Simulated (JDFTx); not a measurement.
# LaP: equation of state with r2SCAN

LaP:

```
La P
1.0
     0.00000    3.01250    3.01250
     3.01250    0.00000    3.01250
     3.01250    3.01250    0.00000
La P
1 1
Direct
  0.00000 0.00000 0.00000
  0.50000 0.50000 0.50000
```

* Program: JDFTx 1.7.0 (patched build)
* Task: equation of state
* Functional: r2SCAN
* Potentials or basis: SG15-PBE-1.2 with smoothed tails
* Cutoff: 1088 eV
* Density cutoff: 8708 eV
* k mesh: 6 × 6 × 6
* Occupations: fermi-dirac, width 0.05 eV
* Spin: no spin polarisation

```yaml
Equilibrium_volume: 27.93 Å³/atom
Bulk_modulus: 76 GPa
Pressure_derivative_of_the_bulk_modulus: 4.0
```

Energy against volume, from the lowest point:
| volume (Å³/atom) | energy (meV/atom) |
| --- | --- |
| 25.699 | 48.36 |
| 26.245 | 26.57 |
| 26.792 | 11.67 |
| 27.339 | 3.01 |
| 27.886 | 0.00 |
| 28.432 | 2.11 |
| 28.979 | 8.85 |

Caveat: the potentials were made for another functional, which shifts forces and pressure. The run has no spin-orbit coupling, so splittings on La are missing.
